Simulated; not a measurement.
# Equation of state of YbSe

```xyz
2
Lattice="0.0000 2.9335 2.9335 2.9335 0.0000 2.9335 2.9335 2.9335 0.0000" Properties=species:S:1:pos:R:3 pbc="T T T"
Yb    0.0000    0.0000    0.0000
Se    2.9335    2.9335    2.9335
```

Conventional cell: a = 5.867 Å, b = 5.867 Å, c = 5.867 Å, α = 90.00°, β = 90.00°, γ = 90.00°. Yb (atom 1) is surrounded by 6 Se at 2.93 Å. Se (atom 2) has 6 Yb at 2.93 Å as nearest neighbours.

The cell is COD entry 1010894, as deposited and not checked against the literature; nothing was relaxed. It is an old determination, and later ones may differ.

Where the f shell is localised, expect the real compound to differ from this run without U.

No spin–orbit coupling, which matters for the heavy atoms here.

All numbers are computed: DFT, PBE, all-electron LAPW, scalar-relativistic; DFT, PBE, PAW with the program's default frozen-core files, scalar-relativistic.

For LAPW: a Γ-centred 11×11×11 k mesh, Fermi–Dirac smearing of 0.08 eV, basis error target 0.25 meV/atom, no spin polarisation. PAW takes a cutoff of 420 eV at this cell. The runs share mesh, smearing and spin set-up. Plane-wave (PAW) pressures include the program's estimate of the Pulay term.

The cell above is scaled evenly, with fractional coordinates and shape held.

**Question.** Estimate the equilibrium volume and bulk modulus that all-electron LAPW gives for this fixed shape.

**Answer.** V0 = 25.10 Å³/atom, B0 = 51 GPa, B0′ = 4.4, from a third-order Birch–Murnaghan fit to these pressures:
```json
{"V/V(cell)": "0.9600", "V (Å³/atom)": "24.234", "P, LAPW (GPa)": "1.91", "P, PAW (GPa)": "1.90", "free energy over the lowest listed, PAW (meV/atom)": "4.8"}
{"V/V(cell)": "0.9800", "V (Å³/atom)": "24.739", "P, LAPW (GPa)": "0.75", "P, PAW (GPa)": "0.74", "free energy over the lowest listed, PAW (meV/atom)": "0.6"}
{"V/V(cell)": "1.0000", "V (Å³/atom)": "25.244", "P, LAPW (GPa)": "-0.29", "P, PAW (GPa)": "-0.31", "free energy over the lowest listed, PAW (meV/atom)": "0.0"}
{"V/V(cell)": "1.0200", "V (Å³/atom)": "25.749", "P, LAPW (GPa)": "-1.23", "P, PAW (GPa)": "-1.25", "free energy over the lowest listed, PAW (meV/atom)": "2.5"}
{"V/V(cell)": "1.0400", "V (Å³/atom)": "26.254", "P, LAPW (GPa)": "-2.07", "P, PAW (GPa)": "-2.09", "free energy over the lowest listed, PAW (meV/atom)": "7.7"}
```

PAW's V0 lies -0.03 % from the all-electron value and its B0 0.2 %. Symmetry fixes shape and coordinates here, so this is the relaxed modulus.

Timing: 10 timed runs behind this (inputs of 2 atoms) took 4.3 to 24 s of wall time each (median 15 s), on one thread (processor not recorded). The program was a development build.
